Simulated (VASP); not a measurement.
The system is NdSb.

```
CELL_PARAMETERS angstrom
0.00000 3.16900 3.16900
3.16900 0.00000 3.16900
3.16900 3.16900 0.00000
ATOMIC_POSITIONS crystal
Nd 0.00000 0.00000 0.00000
Sb 0.50000 0.50000 0.50000
```

```yaml
Program: VASP 6.6.1
Task: relaxation of cell and atoms
Functional: PBE
Potentials_or_basis: VASP PAW PBE potentials, release 64 (Nd_3, Sb), 4f in core
Cutoff: 600 eV
k_mesh: 7 × 7 × 7
Occupations: fermi-dirac, width 0.05 eV
Spin: collinear spin, ferromagnetic start
Starting_moments: "[3.0, 0.0] μB"
```

At the start: pressure 1.7 GPa; volume 31.82 Å³/atom.

Task: Where does the relaxation end?

Result: Over 3 steps the energy falls by 4.7 meV/atom and the volume is 32.75 Å³/atom (+2.9 %); space group Fm-3m (No. 225, to 0.05 Å); moment 0.00 μB per cell.

Step by step:
```tsv
step	energy change (eV)	largest force (eV/Å)	pressure (GPa)	volume (Å³)
1	0.0000	0.0000	1.68	63.65
2	-0.0053	0.0000	-1.03	66.78
3	-0.0095	0.0000	0.00	65.50
```

Final structure:
```
Nd Sb
1.0
     0.00000    3.19939    3.19939
     3.19939    0.00000    3.19939
     3.19939    3.19939    0.00000
Nd Sb
1 1
Direct
  0.00000 0.00000 0.00000
  0.50000 0.50000 0.50000
```

Caveat: the magnetic or orbital state may not be the lowest.

Run time: the PBE cell relaxation behind this (2 atoms in its input) needed 70 s (wall time) on one MPI rank of Intel Xeon 6975P-C (Granite Rapids). Launch command: `mpirun -np 1 vasp_std > vasp.out`. The host was shared, so the time is rough.
